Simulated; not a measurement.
**Sr2SO: convergence with ecutrho ratio**

Sr2SO:

```
Sr S O
1.0
     4.04324    0.00000    0.00000
     0.00000    4.04324    0.00000
     0.00000    0.00000    5.71800
Sr S O
2 1 1
Direct
  0.50336 0.49735 0.50258
  0.98902 0.99109 0.99956
  0.00686 0.00138 0.49934
  0.49574 0.49430 0.99908
```

The cell comes from a database or a generator and needn't be the stable form of this composition.

The cell isn't the ideal one: atoms moved at random, drawn with an rms of 0.05 Å.

```yaml
Program: an electronic-structure code
Task: convergence study
Functional: PBE
Potentials_or_basis: built-in PAW earlier set
Cutoff: 900 eV
Density_cutoff: 3600 eV
k_mesh: 5 × 5 × 4
Occupations: methfessel-paxton, width 0.1 eV
Spin: no spin polarisation
```

These are the settings of the first run; the series varies ecutrho ratio, with any setting tied to it.

Hardware: 2 threads of Arm Neoverse V1 (shared host).

```tsv
ecutrho ratio	energy less the tightest run, at zero smearing (meV/atom)	SCF cycles	CPU time (s)	peak memory (GiB)
4	0.00	9	36	0.6
5	0.00	9	38	0.64
6	0.00	9	38	0.69
8	0.00	9	39	0.8
10	0.00	9	39	0.9
12	0.00	9	41	1
```

Against the tightest run, the energy stays within 1 meV/atom from 4 on. The tightest run that finished is the yardstick and may itself not be fully converged.
